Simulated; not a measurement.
Runs of the program on NbRu. It takes space group P4/mmm (No. 123, tetragonal). Conventional cell: a = 3.000 Å, b = 3.000 Å, c = 3.380 Å, α = 90.00°, β = 90.00°, γ = 90.00°. Around Ru (site symmetry 4/mmm) lie 8 Nb at 2.71 Å and 4 Ru at 3.00 Å. Around Nb (site symmetry 4/mmm) lie 8 Ru at 2.71 Å and 4 Nb at 3.00 Å.

| task | level | spin | cell | k mesh | cutoff (eV) | smearing | points for each segment of the path | gap on the mesh (eV) | pressure (GPa) | relaxed volume (Å³/atom) |
| --- | --- | --- | --- | --- | --- | --- | --- | --- | --- | --- |
| single point | PBE | off | as given | 9 × 9 × 8 | 420 | gaussian 0.022 eV | - | none | 12.8 | - |
| relaxation of cell and atoms | revPBE+D4 | off | relaxed | 9 × 9 × 8 | 420 | fermi-dirac 0.05 eV | - | none | 0.0 | 15.72 |
| band structure | r2SCAN | SOC, no magnetisation | as given | 7 × 7 × 6 | 500 | fermi-dirac 0.05 eV | 14 | none | 9.9 | - |
| single point | PBE | off | as given | 9 × 9 × 8 | 420 | gaussian 0.019 eV | - | none | 12.8 | - |
| single point | PBE | off | as given | 9 × 9 × 8 | 420 | gaussian 0.021 eV | - | none | 12.8 | - |
| single point | PBE | off | as given | 9 × 9 × 8 | 420 | gaussian 0.015 eV | - | none | 12.8 | - |
| single point | PBE | off | as given | 9 × 9 × 8 | 420 | gaussian 0.017 eV | - | none | 12.8 | - |
| single point | PBE | off | as given | 9 × 9 × 8 | 420 | gaussian 0.018 eV | - | none | 12.8 | - |
| relaxation of cell and atoms | BLYP+D3(BJ) | off | relaxed | 9 × 9 × 8 | 420 | fermi-dirac 0.05 eV | - | none | 0.0 | (a) |
| single point | PBE | off | as given | 9 × 9 × 8 | 420 | gaussian 0.013 eV | - | none | 12.8 | - |
| single point | PBE | off | as given | 9 × 9 × 8 | 420 | gaussian 0.02 eV | - | none | 12.8 | - |
| single point | PBE | off | as given | 9 × 9 × 8 | 420 | gaussian 0.023 eV | - | none | 12.8 | - |

Alike in all rows: potentials or basis built-in PAW.

**Question.** Estimate the missing entries.

**Answer.** (a) 15.49.

Caveats: the PAW data sets come from PBE, with cores solved anew for the run's functional, which leaves a small shift of forces and pressure (some runs); the plane-wave basis is chosen anew once the cell has moved, so the energies of steps on either side of that aren't comparable (some runs); pairwise dispersion overbinds metals, which lowers pressure and volume (some runs).

A k mesh can miss the band edges, and rows without SOC leave out spin-orbit coupling on Nb, Ru.

A gap of «none» marks a metal or a gap under the smearing width.

Wall-clock times with 2 atoms in the input: PBE single point (9 runs), 2.4 to 3.3 s each; BLYP+D3(BJ) cell relaxation, 13 s; revPBE+D4 cell relaxation, 18 s; r2SCAN band structure with spin-orbit coupling, 55 s. They ran on 2 threads of Intel Xeon at 2.5 GHz (Skylake/Cascade Lake). Launch command: `dft run input.yaml --threads 2 --pin off --max-ram 5632MiB --backend cpu --events-out ev --progress --plain --runs-dir out`. The times give a sense of scale, and aren't a controlled comparison. The hosts were shared, so the times are rough. The program was a development build.
